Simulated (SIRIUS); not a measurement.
# Ti3Sn (P6_3/mmc) in SIRIUS: equation of state

Aim: energy against volume of Ti3Sn in PBEsol, for its equilibrium volume and stiffness.

Everything below comes from runs of SIRIUS 7.12.0. Logs are shortened: lines on timing, memory, paths and dates and some standing lists are left out, and cuts for length are marked. The log counts tension as positive stress, the text compression.

## Step 1: The structure

It takes space group P6_3/mmc (No. 194, hexagonal). Conventional cell: a = 5.912 Å, b = 5.912 Å, c = 4.756 Å, α = 90.00°, β = 90.00°, γ = 120.00°. Sn (site symmetry -6m2) has 12 Ti at 2.94 to 2.96 Å as nearest neighbours. Ti (site symmetry mm2) has 8 Ti at 2.91 to 3.00 Å and 4 Sn at 2.94 to 2.96 Å as nearest neighbours.

The cell is a database's computed one.

## Step 2: Equation of state, PBEsol, 16.92 Å³/atom (volume scaled by 0.94)

The input, sirius.json:

```json
{
  "control": {
    "processing_unit": "cpu",
    "std_evp_solver_name": "lapack",
    "gen_evp_solver_name": "lapack",
    "verbosity": 2,
    "print_forces": false,
    "ortho_rf": true,
    "use_second_variation": true,
    "rmt_max": 3.0,
    "num_bands_to_print": 24,
    "save_wf": true
  },
  "parameters": {
    "electronic_structure_method": "full_potential_lapwlo",
    "xc_functionals": ["XC_GGA_X_PBE_SOL", "XC_GGA_C_PBE_SOL"],
    "core_relativity": "dirac",
    "valence_relativity": "iora",
    "num_fv_states": 83,
    "smearing": "fermi_dirac",
    "smearing_width": 0.0018374661,
    "pw_cutoff": 20,
    "gk_cutoff": 3.67,
    "lmax_apw": 11,
    "lmax_rho": 8,
    "lmax_pot": 8,
    "num_mag_dims": 0,
    "auto_rmt": 0,
    "ngridk": [5, 5, 6],
    "shiftk": [0, 0, 0],
    "num_dft_iter": 80,
    "energy_tol": 1e-07,
    "density_tol": 1e-05,
    "use_symmetry": true
  },
  "settings": {"tol_ne": 1e-10},
  "iterative_solver": {"type": "exact"},
  "mixer": {"type": "anderson", "beta": 0.5, "max_history": 8},
  "unit_cell": {
    "lattice_vectors": [[10.9443326798, 0.0, 0.0], [-5.4721663398, 9.478070128, 0.0], [0.0, 0.0, 8.8044777916]],
    "atom_types": ["Sn", "Ti"],
    "atom_files": {"Sn": "Sn.json", "Ti": "Ti.json"},
    "atoms": {
      "Sn": [[0.3333333333, 0.6666666667, 0.25], [0.6666666667, 0.3333333333, 0.75]],
      "Ti": [
        [0.835748995, 0.164251005, 0.25],
        [0.32850201, 0.164251005, 0.25],
        [0.835748995, 0.67149799, 0.25],
        [0.164251005, 0.835748995, 0.75],
        [0.67149799, 0.835748995, 0.75],
        [0.164251005, 0.32850201, 0.75]
      ]
    }
  }
}
```

The input, Sn.json:

```json
{
  "name": "tin",
  "symbol": "Sn",
  "number": 50,
  "mass": 118.71,
  "rmin": 1e-06,
  "rmt": 2.54,
  "nrmt": 800,
  "rinf": 17.22,
  "core": "1s2s2p3s3p3d",
  "valence": [
    {"basis": [{"enu": 0.13, "dme": 0, "n": 0, "auto": 0}, {"enu": 0.13, "dme": 1, "n": 0, "auto": 0}]},
    {"l": 0, "n": 1, "basis": [{"enu": 0.153, "dme": 0, "n": 0, "auto": 0}]},
    {"l": 1, "n": 2, "basis": [{"enu": 0.23, "dme": 0, "n": 0, "auto": 0}]},
    {"l": 2, "n": 3, "basis": [{"enu": 0.23, "dme": 0, "n": 0, "auto": 0}]},
    {"l": 3, "n": 4, "basis": [{"enu": 0.23, "dme": 0, "n": 0, "auto": 0}]}
  ],
  "lo": [
    {"l": 0, "basis": [{"enu": 0.153, "dme": 0, "n": 0, "auto": 0}, {"enu": 0.153, "dme": 1, "n": 0, "auto": 0}]},
    {
      "l": 0,
      "basis": [{"enu": -4.5245, "dme": 0, "n": 4, "auto": 1}, {"enu": -4.5245, "dme": 1, "n": 4, "auto": 1}]
    },
    {
      "l": 0,
      "basis": [{"enu": -4.5245, "dme": 1, "n": 4, "auto": 1}, {"enu": 0.153, "dme": 0, "n": 0, "auto": 0}]
    },
    {"l": 0, "basis": [{"enu": 0.153, "dme": 0, "n": 0, "auto": 0}, {"enu": 2.633, "dme": 0, "n": 0, "auto": 0}]},
    {"l": 1, "basis": [{"enu": 0.23, "dme": 0, "n": 0, "auto": 0}, {"enu": 0.23, "dme": 1, "n": 0, "auto": 0}]},
    {
      "l": 1,
      "basis": [{"enu": -2.9143, "dme": 0, "n": 4, "auto": 1}, {"enu": -2.9143, "dme": 1, "n": 4, "auto": 1}]
    },
    {
      "l": 1,
      "basis": [{"enu": -2.9143, "dme": 1, "n": 4, "auto": 1}, {"enu": 0.23, "dme": 0, "n": 0, "auto": 0}]
    },
    {"l": 1, "basis": [{"enu": 0.23, "dme": 0, "n": 0, "auto": 0}, {"enu": 3.082, "dme": 0, "n": 0, "auto": 0}]},
    {"l": 2, "basis": [{"enu": 0.23, "dme": 0, "n": 0, "auto": 0}, {"enu": 0.23, "dme": 1, "n": 0, "auto": 0}]},
    {
      "l": 2,
      "basis": [{"enu": -0.5816, "dme": 0, "n": 4, "auto": 1}, {"enu": -0.5816, "dme": 1, "n": 4, "auto": 1}]
    },
    {
      "l": 2,
      "basis": [{"enu": -0.5816, "dme": 1, "n": 4, "auto": 1}, {"enu": 0.23, "dme": 0, "n": 0, "auto": 0}]
    },
    {"l": 2, "basis": [{"enu": 0.23, "dme": 0, "n": 0, "auto": 0}, {"enu": 3.454, "dme": 0, "n": 0, "auto": 0}]},
    {"l": 3, "basis": [{"enu": 0.23, "dme": 0, "n": 0, "auto": 0}, {"enu": 0.23, "dme": 1, "n": 0, "auto": 0}]},
    {"l": 3, "basis": [{"enu": 0.23, "dme": 0, "n": 0, "auto": 0}, {"enu": 2.927, "dme": 0, "n": 0, "auto": 0}]}
  ],
  "free_atom": [... radial grid and density of the free atom, the start of the SCF ...]
}
```

The input, Ti.json:

```json
{
  "name": "titanium",
  "symbol": "Ti",
  "number": 22,
  "mass": 47.867,
  "rmin": 1e-06,
  "rmt": 2.4,
  "nrmt": 800,
  "rinf": 17.51,
  "core": "1s2s2p",
  "valence": [
    {"basis": [{"enu": 0.13, "dme": 0, "n": 0, "auto": 0}, {"enu": 0.13, "dme": 1, "n": 0, "auto": 0}]},
    {"l": 0, "n": 1, "basis": [{"enu": 0.23, "dme": 0, "n": 0, "auto": 0}]},
    {"l": 1, "n": 2, "basis": [{"enu": 0.23, "dme": 0, "n": 0, "auto": 0}]},
    {"l": 2, "n": 3, "basis": [{"enu": 0.23, "dme": 0, "n": 0, "auto": 0}]},
    {"l": 3, "n": 4, "basis": [{"enu": 0.23, "dme": 0, "n": 0, "auto": 0}]}
  ],
  "lo": [
    {"l": 0, "basis": [{"enu": 0.23, "dme": 0, "n": 0, "auto": 0}, {"enu": 0.23, "dme": 1, "n": 0, "auto": 0}]},
    {
      "l": 0,
      "basis": [{"enu": -1.8903, "dme": 0, "n": 3, "auto": 1}, {"enu": -1.8903, "dme": 1, "n": 3, "auto": 1}]
    },
    {
      "l": 0,
      "basis": [{"enu": -1.8903, "dme": 1, "n": 3, "auto": 1}, {"enu": 0.23, "dme": 0, "n": 0, "auto": 0}]
    },
    {"l": 0, "basis": [{"enu": 0.23, "dme": 0, "n": 0, "auto": 0}, {"enu": 3.0078, "dme": 0, "n": 0, "auto": 0}]},
    {"l": 1, "basis": [{"enu": 0.23, "dme": 0, "n": 0, "auto": 0}, {"enu": 0.23, "dme": 1, "n": 0, "auto": 0}]},
    {
      "l": 1,
      "basis": [{"enu": -1.0303, "dme": 0, "n": 3, "auto": 1}, {"enu": -1.0303, "dme": 1, "n": 3, "auto": 1}]
    },
    {
      "l": 1,
      "basis": [{"enu": -1.0303, "dme": 1, "n": 3, "auto": 1}, {"enu": 0.23, "dme": 0, "n": 0, "auto": 0}]
    },
    {"l": 1, "basis": [{"enu": 0.23, "dme": 0, "n": 0, "auto": 0}, {"enu": 3.4244, "dme": 0, "n": 0, "auto": 0}]},
    {"l": 2, "basis": [{"enu": 0.23, "dme": 0, "n": 0, "auto": 0}, {"enu": 0.23, "dme": 1, "n": 0, "auto": 0}]},
    {"l": 2, "basis": [{"enu": 0.23, "dme": 1, "n": 0, "auto": 0}, {"enu": 0.23, "dme": 2, "n": 0, "auto": 0}]},
    {"l": 2, "basis": [{"enu": 0.23, "dme": 0, "n": 0, "auto": 0}, {"enu": 2.9383, "dme": 0, "n": 0, "auto": 0}]},
    {"l": 3, "basis": [{"enu": 0.23, "dme": 0, "n": 0, "auto": 0}, {"enu": 0.23, "dme": 1, "n": 0, "auto": 0}]},
    {"l": 3, "basis": [{"enu": 0.23, "dme": 0, "n": 0, "auto": 0}, {"enu": 3.2508, "dme": 0, "n": 0, "auto": 0}]}
  ],
  "free_atom": [... radial grid and density of the free atom, the start of the SCF ...]
}
```

The input, sirius_start.json:

```json
{
  "control": {
    "processing_unit": "cpu",
    "std_evp_solver_name": "lapack",
    "gen_evp_solver_name": "lapack",
    "verbosity": 1,
    "print_forces": false,
    "ortho_rf": true,
    "use_second_variation": true,
    "rmt_max": 3.0,
    "num_bands_to_print": 24,
    "save_wf": false
  },
  "parameters": {
    "electronic_structure_method": "full_potential_lapwlo",
    "xc_functionals": ["XC_LDA_X", "XC_LDA_C_PW"],
    "core_relativity": "dirac",
    "valence_relativity": "iora",
    "num_fv_states": 83,
    "smearing": "fermi_dirac",
    "smearing_width": 0.0055123983,
    "pw_cutoff": 20,
    "gk_cutoff": 2.93,
    "lmax_apw": 11,
    "lmax_rho": 8,
    "lmax_pot": 8,
    "num_mag_dims": 0,
    "auto_rmt": 0,
    "ngridk": [2, 2, 2],
    "shiftk": [0, 0, 0],
    "num_dft_iter": 30,
    "energy_tol": 0.01,
    "density_tol": 0.05,
    "use_symmetry": true
  },
  "settings": {"tol_ne": 1e-10},
  "iterative_solver": {"type": "exact"},
  "mixer": {"type": "anderson", "beta": 0.5, "max_history": 8},
  "unit_cell": {
    "lattice_vectors": [[10.9443326798, 0.0, 0.0], [-5.4721663398, 9.478070128, 0.0], [0.0, 0.0, 8.8044777916]],
    "atom_types": ["Sn", "Ti"],
    "atom_files": {"Sn": "Sn.json", "Ti": "Ti.json"},
    "atoms": {
      "Sn": [[0.3333333333, 0.6666666667, 0.25], [0.6666666667, 0.3333333333, 0.75]],
      "Ti": [
        [0.835748995, 0.164251005, 0.25],
        [0.32850201, 0.164251005, 0.25],
        [0.835748995, 0.67149799, 0.25],
        [0.164251005, 0.835748995, 0.75],
        [0.67149799, 0.835748995, 0.75],
        [0.164251005, 0.32850201, 0.75]
      ]
    }
  }
}
```

Potentials or basis: all-electron FP-LAPW, apw+lo standard.

Run with:

```console
> OMP_NUM_THREADS=2 sirius.scf --input=sirius_start.json --output=start.json
> OMP_NUM_THREADS=2 sirius.scf --input=sirius.json --output=output.json --task=1
```

Log:

```text
[info] SIRIUS version : 7.12.0
[info] number of MPI ranks           : 1
[info] MPI grid                      : 1 1
[info] maximum number of OMP threads : 2
[fft] FFT context for density and potential
[fft] =====================================
[fft]   plane wave cutoff                     : 20
[fft]   grid size                             : 72 72 60   total : 311040
[fft]   grid limits                           : -35 36   -35 36   -29 30
[fft]   number of G-vectors within the cutoff : 123339
[fft]   number of G-shells                    : 5824
[fft] FFT context for coarse grid
[fft] =====================================
[fft]   plane wave cutoff                     : 7.34
[fft]   grid size                             : 30 30 24   total : 21600
[fft]   grid limits                           : -14 15   -14 15   -11 12
[fft]   number of G-vectors within the cutoff : 6147
[fft]   number of G-shells                    : 355
[unit cell] lattice vectors
[unit cell]   a1 :      10.9443326798      0.0000000000      0.0000000000
[unit cell]   a2 :      -5.4721663398      9.4780701280      0.0000000000
[unit cell]   a3 :       0.0000000000      0.0000000000      8.8044777916
[unit cell] reciprocal lattice vectors
[unit cell]   b1 :       0.5741040126      0.3314591062     -0.0000000000
[unit cell]   b2 :       0.0000000000      0.6629182125      0.0000000000
[unit cell]   b3 :       0.0000000000     -0.0000000000      0.7136352043
[unit cell] unit cell volume :       913.29862975 [a.u.^3]
[unit cell] 1/sqrt(omega)    :         0.03308976
[unit cell] MT volume        :       484.71896108 (53.07%)
[unit cell] IT volume        :       428.57966866 (46.93%)
[unit cell] number of atom types : 2
[unit cell] type id : 0 symbol : Sn mt_radius :   2.540000 num_atoms : 2
[unit cell] type id : 1 symbol : Ti mt_radius :   2.400000 num_atoms : 6
[... 398 lines left out ...]
[diagonalize] ik:   17   -4.405920   -4.405920   -2.782678   -2.782678   -2.782678   -2.782678   -2.782173   -2.782173   -1.749978   -1.749978   -1.748834   -1.748834   -1.748167   -1.748167   -0.892535   -0.892535   -0.889922   -0.889922   -0.888191   -0.888191   -0.882322   -0.882322   -0.880764   -0.880764
[diagonalize] ik:   18   -4.405920   -4.405920   -2.782678   -2.782678   -2.782677   -2.782677   -2.782173   -2.782173   -1.750091   -1.750091   -1.748720   -1.748720   -1.748168   -1.748168   -0.892090   -0.892090   -0.890843   -0.890843   -0.888663   -0.888663   -0.881927   -0.881927   -0.881055   -0.881055
[diagonalize] ik:   19   -4.405920   -4.405920   -2.782678   -2.782678   -2.782678   -2.782678   -2.782173   -2.782173   -1.749721   -1.749721   -1.749091   -1.749091   -1.748168   -1.748168   -0.892001   -0.892001   -0.889921   -0.889921   -0.887566   -0.887566   -0.882758   -0.882758   -0.880081   -0.880081
[generate_core_charge_density] atom class : 0
[generate_core_charge_density]   n,l,k : 1 0 1  energy :       -1064.53180654
[generate_core_charge_density]   n,l,k : 2 0 1  energy :        -160.24694659
[generate_core_charge_density]   n,l,k : 2 1 1  energy :        -149.67400563
[generate_core_charge_density]   n,l,k : 2 1 2  energy :        -141.20409174
[generate_core_charge_density]   n,l,k : 3 0 1  energy :         -30.50879256
[generate_core_charge_density]   n,l,k : 3 1 1  energy :         -26.21328103
[generate_core_charge_density]   n,l,k : 3 1 2  energy :         -24.66658592
[generate_core_charge_density]   n,l,k : 3 2 2  energy :         -17.06832124
[generate_core_charge_density]   n,l,k : 3 2 3  energy :         -16.74888897
[generate_core_charge_density] atom class : 1
[generate_core_charge_density]   n,l,k : 1 0 1  energy :        -178.14444415
[... 34 lines left out ...]
[find] valence_eval_sum               :    -104.69449119
[find] core_eval_sum                  :  -10323.50478029
[find] kinetic energy                 :   18166.96894514
[find] enuc                           :  -21142.31936497
[find] <rho|V^{XC}>                   :    -751.47365840
[find] <rho|E^{XC}>                   :    -572.83377349
[find] <mag|B^{XC}>                   :       0.00000000
[find] <rho|V^{H}>                    :  -27843.69455822
[find] smearing (-TS)                 :      -0.00274520
[find] SCF correction                 :       0.00004913
[find] Total energy                   :  -17470.03142331 (Ha),  -34940.06284662 (Ry)
[find] Free energy (E-TS)             :  -17470.03416851 (Ha),  -34940.06833702 (Ry)
[find] band gap (eV)                  :       0.00000000
[find] Efermi                         :       0.33069358
[find] iteration : 8, RMS (target) : 2.9129e-06 (1.0000e-05) , energy difference (target) : 3.0643e-08 (1.0000e-07)
[find] converged after 9 SCF iterations!
[find] Charges and magnetic moments
[find] --------------------------------------------------------------------------------
[find] atom      charge    core leakage
[find] --------------------------------------------------------------------------------
[find]    0   48.329925    8.172215e-11
[find]    1   48.329925    8.172215e-11
[find]    2   20.429734    6.085396e-10
[find]    3   20.429734    6.085396e-10
[find]    4   20.429734    6.085396e-10
[find]    5   20.429734    6.085396e-10
[find]    6   20.429734    6.085396e-10
[find]    7   20.429734    6.085396e-10
[find] total core leakage    : 3.81468178e-09
[find] interstitial charge   : 12.761736
[find] total charge          : 231.999992
[find] Energy
[find] --------------------------------------------------------------------------------
[find] valence_eval_sum               :    -104.69449119
[find] core_eval_sum                  :  -10323.50478029
[find] kinetic energy                 :   18166.96894514
[find] enuc                           :  -21142.31936497
[find] <rho|V^{XC}>                   :    -751.47365840
[find] <rho|E^{XC}>                   :    -572.83377349
[find] <mag|B^{XC}>                   :       0.00000000
[find] <rho|V^{H}>                    :  -27843.69455822
[find] smearing (-TS)                 :      -0.00274520
[find] SCF correction                 :       0.00004913
[find] Total energy                   :  -17470.03142331 (Ha),  -34940.06284662 (Ry)
[find] Free energy (E-TS)             :  -17470.03416851 (Ha),  -34940.06833702 (Ry)
[find] band gap (eV)                  :       0.00000000
[find] Efermi                         :       0.33069358
```

Wall time 7.3 min (2 threads of Arm Neoverse V1, shared host); peak memory 1.3 GiB.

Results:

```yaml
Free_energy: -475383.8475 eV
Band_gap_on_the_k_mesh: none (metal or under the smearing width)
All_electrons_inside_the_program's_atomic_spheres: Sn 48.33; Ti 20.43 (radii Sn 2.54, Ti 2.4 bohr)
```

(Part 1 of 4 ends here.)
